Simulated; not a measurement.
## Equation of state of PaO

```
Pa O
1.0
     0.00000    2.46130    2.46130
     2.46130    0.00000    2.46130
     2.46130    2.46130    0.00000
Pa O
1 1
Direct
  0.50000 0.50000 0.50000
  0.00000 0.00000 0.00000
```

The cell is COD entry 1537781, as deposited and not checked against the literature; nothing was relaxed.

Semilocal functionals without a Hubbard term describe localised f shells poorly; where the shell is localised, the real material differs.

Spin–orbit coupling is left out, though it moves levels of the heavy atoms by tenths of an eV or more.

All numbers are computed: DFT, PBE, all-electron LAPW, scalar-relativistic; DFT, PBE, PAW with the program's default frozen-core files, scalar-relativistic.

For LAPW: a Γ-centred 11×11×11 k mesh, Fermi–Dirac smearing of 0.01 eV, basis error target 0.25 meV/atom, no spin polarisation. PAW takes a cutoff of 420 eV at this cell. The runs share mesh, smearing and spin set-up. Plane-wave (PAW) pressures include the program's estimate of the Pulay term.

The cell above is scaled evenly, with fractional coordinates and shape held.

| V/V(cell) | V (Å³/atom) | P, LAPW (GPa) | P, PAW (GPa) |
| --- | --- | --- | --- |
| 0.9405 | 14.023 | 15.43 | 15.46 |
| 0.9800 | 14.612 | 5.76 | 5.77 |
| 1.0000 | 14.911 | 1.35 | 1.35 |
| 1.0200 | 15.209 | -2.55 | -2.55 |
| 1.0600 | 15.805 | -8.88 | -8.89 |

Q: What do Birch–Murnaghan fits to the pressures give?

A: LAPW: V0 = 15.01 Å³/atom, B0 = 195 GPa, B0′ = 4.4; PAW: V0 = 15.01 Å³/atom, B0 = 195 GPa, B0′ = 4.4.

PAW's V0 lies 0.00 % from the all-electron value and its B0 0.1 %. Symmetry fixes shape and coordinates here, so this is the relaxed modulus.

Cost: 10 timed runs behind this (inputs of 2 atoms) needed 6.5 to 70 s of wall time each (median 32 s), on one thread (processor not recorded). The program was a development build.
